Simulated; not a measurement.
The system is SnPd3 (Atokite).

```
Sn Pd
1.0
     3.96700    0.00000    0.00000
     0.00000    3.96700    0.00000
     0.00000    0.00000    3.96700
Sn Pd
1 3
Direct
  0.00000 0.00000 0.00000
  0.50000 0.00000 0.50000
  0.00000 0.50000 0.50000
  0.50000 0.50000 0.00000
```

| Quantity | Value |
| --- | --- |
| Program | unnamed code |
| Task | single point |
| Functional | PBE |
| Potentials or basis | built-in PAW |
| Cutoff | 420 eV (not typed: the program's choice for these potentials) |
| k mesh | 7 × 7 × 7 |
| Occupations | fermi-dirac, width 0.05 eV |
| Spin | no spin polarisation |

On this cell: pressure 9.4 GPa; largest force zero by symmetry; band gap on the k mesh none (metal or under the smearing width).

The same run follows on a disturbed copy (atoms moved at random, drawn with an rms of 0.05 Å):

```xyz
4
Lattice="3.9670 0.0000 0.0000 0.0000 3.9670 0.0000 0.0000 0.0000 3.9670" Properties=species:S:1:pos:R:3 pbc="T T T"
Sn   -0.0503    0.0297    0.0304
Pd    1.9890    0.0026    2.0150
Pd   -0.0267    1.9528    1.9983
Pd    1.9722    2.0225    0.0272
```

Task: What does the disturbed cell give?

Result: The energy (extrapolated to zero smearing) moves by +5.7 meV/atom; pressure 9.6 GPa; largest force 0.457 eV/Å; band gap on the k mesh none (metal or under the smearing width).

Forces in eV/Å, atoms in the order of the input:
```
Sn   0.322 -0.156 -0.051
Pd  -0.367 -0.017 -0.011
Pd   0.292  0.335  0.109
Pd  -0.246 -0.161 -0.048
```

Stress tensor (GPa, compression positive):
```
9.57 0.16 0.01
0.16 9.64 0.02
0.01 0.02 9.70
```

Timing: of two timed runs behind this (PBE single point; inputs of 4 atoms), the shorter took 1.7 s of wall time and the longer 12 s, on 2 threads of Intel Xeon at 2.6 GHz (Ice Lake). Launch command: `dft run input.yaml --threads 2 --pin off --max-ram 5120MiB --backend cpu --events-out ev --progress --plain --runs-dir out`. The hosts were shared, and the program was a development build.
